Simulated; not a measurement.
# AlN with Ni replacing Al: Gradients and hyperfine constants around a point defect

Defect: Ni replacing Al, cell charge -1, 48 atoms; a supercell of AlN (wurtzite type, P6_3mc) built from a structure deposited in the COD, with the ions relaxed around the defect (PBE).

```xyz
48
Lattice="9.3390 0.0000 0.0000 -3.1130 5.3919 0.0000 0.0000 0.0000 9.9620" Properties=species:S:1:pos:R:3 pbc="T T T"
Ni   -0.0398    1.8311   -0.0147
Al    0.0013    1.8001    4.9603
Al   -1.5530    4.5130   -0.0049
Al   -1.5514    4.4954    4.9758
Al    3.0898    1.7891   -0.0049
Al    3.1151    1.7954    4.9789
Al    1.5628    4.5079   -0.0070
Al    1.5614    4.4969    4.9774
Al    6.2413    1.7917   -0.0035
Al    6.2294    1.7962    4.9783
Al    4.6731    4.4811   -0.0035
Al    4.6733    4.4883    4.9754
Al    1.5484    0.9034    2.4764
Al    1.5519    0.8998    7.4841
Al    0.0053    3.5925    2.4738
Al    0.0043    3.6040    7.4846
Al    4.6725    0.9029    2.4812
Al    4.6720    0.9017    7.4864
Al    3.1126    3.5911    2.4819
Al    3.1183    3.5933    7.4791
Al    7.7930    0.8960    2.4769
Al    7.7851    0.8903    7.4805
Al    6.2357    3.5948    2.4814
Al    6.2343    3.5920    7.4733
N    -0.0013    1.8002    2.0040
N    -0.0025    1.8026    6.8686
N    -1.5537    4.4961    1.9060
N    -1.5597    4.4921    6.8653
N     3.1153    1.7961    1.9055
N     3.1176    1.7985    6.8729
N     1.5662    4.5020    1.9040
N     1.5704    4.4994    6.8718
N     6.2298    1.7974    1.9055
N     6.2267    1.7977    6.8719
N     4.6716    4.4819    1.9058
N     4.6769    4.4813    6.8682
N     1.5660    0.8968    4.3937
N     1.6034    0.8712    9.3471
N     0.0064    3.6072    4.3922
N     0.0179    3.7198    9.3450
N     4.6732    0.9020    4.3853
N     4.6762    0.9262    9.3806
N     3.1150    3.5922    4.3856
N     3.1109    3.5800    9.3749
N     7.7759    0.8899    4.3942
N     7.6890    0.8152    9.3412
N     6.2312    3.5925    4.3840
N     6.2344    3.5881    9.3717
```

Atoms are numbered from 1 in the order listed; like atoms form one site, named after its first atom.

The defect sits at fractional position (0.1089, 0.3396, 0.9985).

All values are calculated (DFT, PBE, plane waves and PAW, scalar-relativistic, collinear spin, 420 eV cutoff, Γ-centred 3×4×2 k-points, Fermi–Dirac smearing 0.01 eV, cell charge -1), not measured. Start moments as typed (μB): 2 on each Ni, none on the rest.

Conventions: |V_zz| ≥ |V_yy| ≥ |V_xx|, η = (V_xx − V_yy)/V_zz, C_Q = eQV_zz/h.

Moments used: Q(61Ni) = 162.0 mb; Q(14N) = 20.44 mb; Q(27Al) = 146.6 mb.

A_iso = (2μ₀/3) g_e μB g_N μN ρ_s(0)/(2S h), the Fermi-contact part, from the all-electron spin density at the nucleus; none is given for heavy atoms that carry spin.

The last gradient column comes from a run on the pure host: its own cell of 4 atoms at the same lattice, PBE, 12×12×7 k-points, ions relaxed with PBE. Small differences can come from the two k-meshes. Its pressure is 4 GPa.

Problem. What gradients do the nuclei at and around the defect feel?

Solution. The cell carries 2 unpaired electrons (S = 1).

```json
{"site": "Ni", "atoms alike": "1", "distance (Å)": "0.00", "V_zz (10²¹ V/m²)": "9.71", "η": "0.20", "C_Q (MHz)": "38.0", "V_zz (η) in the pure host": "Al 0.48 (0.00)", "m (μB)": "1.33", "A_iso (MHz)": "39.5 (61Ni)"}
{"site": "N40", "atoms alike": "1", "distance (Å)": "1.98", "V_zz (10²¹ V/m²)": "0.80", "η": "0.72", "C_Q (MHz)": "0.394", "V_zz (η) in the pure host": "-0.017 (0.00)", "m (μB)": "0.07", "A_iso (MHz)": "2.5 (14N)"}
{"site": "N38", "atoms alike": "1", "distance (Å)": "2.00", "V_zz (10²¹ V/m²)": "1.79", "η": "0.52", "C_Q (MHz)": "0.887", "V_zz (η) in the pure host": "-0.017 (0.00)", "m (μB)": "0.10", "A_iso (MHz)": "8.0 (14N)"}
{"site": "N46", "atoms alike": "1", "distance (Å)": "2.00", "V_zz (10²¹ V/m²)": "0.95", "η": "0.69", "C_Q (MHz)": "0.470", "V_zz (η) in the pure host": "-0.017 (0.00)", "m (μB)": "0.06", "A_iso (MHz)": "3.0 (14N)"}
{"site": "N25", "atoms alike": "1", "distance (Å)": "2.02", "V_zz (10²¹ V/m²)": "1.76", "η": "0.11", "C_Q (MHz)": "0.872", "V_zz (η) in the pure host": "-0.017 (0.00)", "m (μB)": "0.08", "A_iso (MHz)": "8.2 (14N)"}
{"site": "Al16", "atoms alike": "1", "distance (Å)": "3.03", "V_zz (10²¹ V/m²)": "-0.75", "η": "0.17", "C_Q (MHz)": "-2.67", "V_zz (η) in the pure host": "0.48 (0.00)", "m (μB)": "0.00", "A_iso (MHz)": "3.9 (27Al)"}
{"site": "Al22", "atoms alike": "1", "distance (Å)": "3.04", "V_zz (10²¹ V/m²)": "-0.73", "η": "0.12", "C_Q (MHz)": "-2.59", "V_zz (η) in the pure host": "0.48 (0.00)", "m (μB)": "0.00", "A_iso (MHz)": "3.1 (27Al)"}
{"site": "Al15", "atoms alike": "1", "distance (Å)": "3.05", "V_zz (10²¹ V/m²)": "-1.31", "η": "0.99", "C_Q (MHz)": "-4.63", "V_zz (η) in the pure host": "0.48 (0.00)", "m (μB)": "0.00", "A_iso (MHz)": "-1.8 (27Al)"}
{"site": "Al21", "atoms alike": "1", "distance (Å)": "3.06", "V_zz (10²¹ V/m²)": "-1.32", "η": "0.90", "C_Q (MHz)": "-4.69", "V_zz (η) in the pure host": "0.48 (0.00)", "m (μB)": "0.00", "A_iso (MHz)": "-1.6 (27Al)"}
{"site": "Al9", "atoms alike": "1", "distance (Å)": "3.06", "V_zz (10²¹ V/m²)": "-1.03", "η": "0.99", "C_Q (MHz)": "-3.64", "V_zz (η) in the pure host": "0.48 (0.00)", "m (μB)": "0.00", "A_iso (MHz)": "3.5 (27Al)"}
{"site": "Al14", "atoms alike": "1", "distance (Å)": "3.08", "V_zz (10²¹ V/m²)": "-0.69", "η": "0.21", "C_Q (MHz)": "-2.45", "V_zz (η) in the pure host": "0.48 (0.00)", "m (μB)": "0.00", "A_iso (MHz)": "1.4 (27Al)"}
{"site": "N26", "atoms alike": "1", "distance (Å)": "3.08", "V_zz (10²¹ V/m²)": "-0.12", "η": "0.51", "C_Q (MHz)": "-0.059", "V_zz (η) in the pure host": "-0.017 (0.00)", "m (μB)": "0.01", "A_iso (MHz)": "1.2 (14N)"}
{"site": "Al6", "atoms alike": "1", "distance (Å)": "5.89", "V_zz (10²¹ V/m²)": "0.32", "η": "0.79", "C_Q (MHz)": "1.14", "V_zz (η) in the pure host": "0.48 (0.00)", "m (μB)": "0.00", "A_iso (MHz)": "0.4 (27Al)"}
{"site": "N41", "atoms alike": "1", "distance (Å)": "6.45", "V_zz (10²¹ V/m²)": "-0.098", "η": "0.72", "C_Q (MHz)": "-0.048", "V_zz (η) in the pure host": "-0.017 (0.00)", "m (μB)": "0.00", "A_iso (MHz)": "0.0 (14N)"}
```

The nearest sites are listed, then the nearest (where missing) and the farthest of each element: 14 of 48 sites, with |V_zz| up to 1.29 on the others.

Against the pure host, among the host's own atoms, the gradient tensor moves most on N38 at 2.00 Å, by 1.79 along its most changed direction (V_zz from -0.017 to 1.79); on N41, the farthest listed (6.45 Å), it moves by 0.08. On Al15, Al21 and Al9 the largest value lies along another axis than in the host, so the two V_zz can't be compared directly. On Al16 and Al14 the defect's part outweighs the host's, and V_zz turns sign along the same axis.

The impurity has 4 N at 1.98–2.02 Å; also 1 N at 3.08 Å.

The defect repeats with the cell of 48 atoms, so it feels its images. Al6 and N41 lie about as near to a second image as to the first, so V_zz and η there (zeros too) aren't those beside a lone defect. The centre was started off its lattice site, so that it could distort. A uniform background compensates the cell's charge. With these PAW files V_zz is typically within 2 to 3 % of all-electron values, but misses above 10 % occur on Ni. With a gap of 0.3 eV on this mesh, small gradients can still move by 0.1 × 10²¹ V/m² or more as the k-mesh gets denser. Where η is near 1 the sign of V_zz means little. Semilocal functionals spread defect spins too far and underestimate core polarisation. Measured constants also hold orbital terms, which on transition-metal ions can be as large as the contact part and opposite in sign.

The relaxation (6 steps) took 5.4 min of wall time (21 min of CPU time) and 3.1 GiB at its peak, on 4 threads of Intel Xeon 6975P-C (Granite Rapids) (x86_64; 4 cores open to the job, memory cap 10.0 GiB, no GPU), a shared host with a load of 0.3 a core.
